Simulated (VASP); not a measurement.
# CuO (Tenorite) (C2/c) in VASP: settings compared, part 2 of 2

VASP 6.6.1. Earlier steps stand in the parts before.

### Step 10. Equation of state, PBEsol, 9.73 Å³/atom (volume scaled by 0.96)

The input, INCAR:

```
SYSTEM = CuO
  ALGO = Normal
  EDIFF = 1E-7
  ENCUT = 520
  GGA = PS
  ISIF = 2
  ISMEAR = -1
  LASPH = .TRUE.
  LCHARG = .FALSE.
  LREAL = .FALSE.
  LWAVE = .FALSE.
  NBANDS = 25
  NELM = 60
  PREC = Accurate
  SIGMA = 0.05
```

The input, KPOINTS:

```
k-points
0
G
  10 10 5
  0 0 0
```

The input, POSCAR:

```
CuO
1.0
    2.3101994985     -1.6881714891      0.0000000000
    2.3101994985      1.6881714891      0.0000000000
   -0.8385391614      0.0000000000      4.9895114286
Cu O
2 2
Direct
    0.5000000000      0.0000000000      0.5000000000
    0.0000000000      0.5000000000      0.0000000000
    0.4184000000      0.5816000000      0.7500000000
    0.5816000000      0.4184000000      0.2500000000
```

Run with:

```sh
$ cat potpaw_PBE.64/Cu/POTCAR potpaw_PBE.64/O/POTCAR > POTCAR
$ mpirun -np 1 vasp_std > vasp.out
```

Wall time 85 s (1 thread of AMD EPYC 9R45 (Zen 5), shared host); peak memory 0.21 GiB.

Results (log left out):

```yaml
Free_energy: -21.3311 eV
Pressure: 5.8 GPa
Largest_force: 0.185 eV/Å
Band_gap_on_the_k_mesh: none (metal or under the smearing width)
```

Caveat: the PAW data sets were made with another functional, which shifts forces and pressure a little; the run has no spin polarisation; semilocal functionals often make such compounds metallic where correlation or magnetic order opens a gap, which also shifts bond lengths.

### Step 11. Equation of state, PBEsol, 9.93 Å³/atom (volume scaled by 0.98)

INCAR is that of step 10.

KPOINTS is that of step 10.

The input, POSCAR:

```
CuO
1.0
    2.3261324123     -1.6998144190      0.0000000000
    2.3261324123      1.6998144190      0.0000000000
   -0.8443223728      0.0000000000      5.0239229397
Cu O
2 2
Direct
    0.5000000000      0.0000000000      0.5000000000
    0.0000000000      0.5000000000      0.0000000000
    0.4184000000      0.5816000000      0.7500000000
    0.5816000000      0.4184000000      0.2500000000
```

Run with:

```sh
$ cat potpaw_PBE.64/Cu/POTCAR potpaw_PBE.64/O/POTCAR > POTCAR
$ mpirun -np 1 vasp_std > vasp.out
```

It took 87 s on 1 thread of AMD EPYC 9R45 (Zen 5), shared host; peak memory 0.21 GiB.

Results (log left out):

```yaml
Free_energy: -21.3512 eV
Pressure: 1.7 GPa
Largest_force: 0.256 eV/Å
Band_gap_on_the_k_mesh: none (metal or under the smearing width)
```

Caveat: the PAW data sets were made with another functional, which shifts forces and pressure a little; the run has no spin polarisation; semilocal functionals often make such compounds metallic where correlation or magnetic order opens a gap, which also shifts bond lengths.

### Step 12. Equation of state, PBEsol, 10.34 Å³/atom (volume scaled by 1.02)

INCAR is that of step 11.

KPOINTS is that of step 11.

The input, POSCAR:

```
CuO
1.0
    2.3573593924     -1.7226334429      0.0000000000
    2.3573593924      1.7226334429      0.0000000000
   -0.8556569116      0.0000000000      5.0913661947
Cu O
2 2
Direct
    0.5000000000      0.0000000000      0.5000000000
    0.0000000000      0.5000000000      0.0000000000
    0.4184000000      0.5816000000      0.7500000000
    0.5816000000      0.4184000000      0.2500000000
```

Potentials or basis: VASP PAW PBE potentials, release 64 (Cu, O).

Run with:

```sh
$ cat potpaw_PBE.64/Cu/POTCAR potpaw_PBE.64/O/POTCAR > POTCAR
$ mpirun -np 1 vasp_std > vasp.out
```

It took 91 s on 1 thread of AMD EPYC 9R45 (Zen 5), shared host; peak memory 0.21 GiB.

Results (log left out):

| Item | Value |
| --- | --- |
| Free energy | -21.3335 eV |
| Pressure | -5.4 GPa |
| Largest force | 0.380 eV/Å |
| Band gap on the k mesh | none (metal or under the smearing width) |

Caveat: the PAW data sets were made with another functional, which shifts forces and pressure a little; the run has no spin polarisation; semilocal functionals often make such compounds metallic where correlation or magnetic order opens a gap, which also shifts bond lengths.

### Step 13. Equation of state, PBEsol, 10.54 Å³/atom (volume scaled by 1.04)

INCAR is that of step 12.

KPOINTS is that of step 12.

The input, POSCAR:

```
CuO
1.0
    2.3726673498     -1.7338196878      0.0000000000
    2.3726673498      1.7338196878      0.0000000000
   -0.8612132810      0.0000000000      5.1244279405
Cu O
2 2
Direct
    0.5000000000      0.0000000000      0.5000000000
    0.0000000000      0.5000000000      0.0000000000
    0.4184000000      0.5816000000      0.7500000000
    0.5816000000      0.4184000000      0.2500000000
```

Run with:

```sh
$ cat potpaw_PBE.64/Cu/POTCAR potpaw_PBE.64/O/POTCAR > POTCAR
$ mpirun -np 1 vasp_std > vasp.out
```

Run time: 88 s. Hardware: 1 thread of AMD EPYC 9R45 (Zen 5), shared host; peak memory 0.22 GiB.

Results (log left out):

```
Free energy            : -21.2998 eV
Pressure               : -8.3 GPa
Largest force          : 0.435 eV/Å
Band gap on the k mesh : none (metal or under the smearing width)
```

Caveat: the PAW data sets were made with another functional, which shifts forces and pressure a little; the run has no spin polarisation; semilocal functionals often make such compounds metallic where correlation or magnetic order opens a gap, which also shifts bond lengths.

### Step 14. Equation of state, PBEsol, 10.74 Å³/atom (volume scaled by 1.06)

INCAR is that of step 13.

KPOINTS is that of step 13.

The input, POSCAR:

```
CuO
1.0
    2.3877802882     -1.7448634230      0.0000000000
    2.3877802882      1.7448634230      0.0000000000
   -0.8666988638      0.0000000000      5.1570684890
Cu O
2 2
Direct
    0.5000000000      0.0000000000      0.5000000000
    0.0000000000      0.5000000000      0.0000000000
    0.4184000000      0.5816000000      0.7500000000
    0.5816000000      0.4184000000      0.2500000000
```

Run with:

```sh
$ cat potpaw_PBE.64/Cu/POTCAR potpaw_PBE.64/O/POTCAR > POTCAR
$ mpirun -np 1 vasp_std > vasp.out
```

It took 91 s on 1 thread of AMD EPYC 9R45 (Zen 5), shared host; peak memory 0.22 GiB.

It converged, with:

```
Free energy            : -21.2520 eV
Pressure               : -11.0 GPa
Largest force          : 0.485 eV/Å
Band gap on the k mesh : none (metal or under the smearing width)
```

Caveat: the PAW data sets were made with another functional, which shifts forces and pressure a little; the run has no spin polarisation; semilocal functionals often make such compounds metallic where correlation or magnetic order opens a gap, which also shifts bond lengths.

### Step 15. Equation of state, PBEsol

Potentials or basis: VASP PAW PBE potentials, release 64 (Cu, O).

No new run: the results of the series are fitted here.

Results:

```
Equilibrium volume                        : 10.03 Å³/atom
Bulk modulus at fixed shape and positions : 185 GPa
Pressure derivative of the bulk modulus   : 4.7
```

Energy against volume, from the lowest point:
| volume (Å³/atom) | energy (meV/atom) |
| --- | --- |
| 9.527 | 15.68 |
| 9.730 | 5.04 |
| 9.932 | 0.01 |
| 10.135 | 0.00 |
| 10.338 | 4.44 |
| 10.540 | 12.86 |
| 10.743 | 24.83 |

Caveat: the cell was scaled at fixed shape and fractional positions, which overstates the stiffness of a crystal with free parameters, most of all of layers and chains; the PAW data sets were made with another functional, which shifts forces and pressure a little; the run has no spin polarisation.
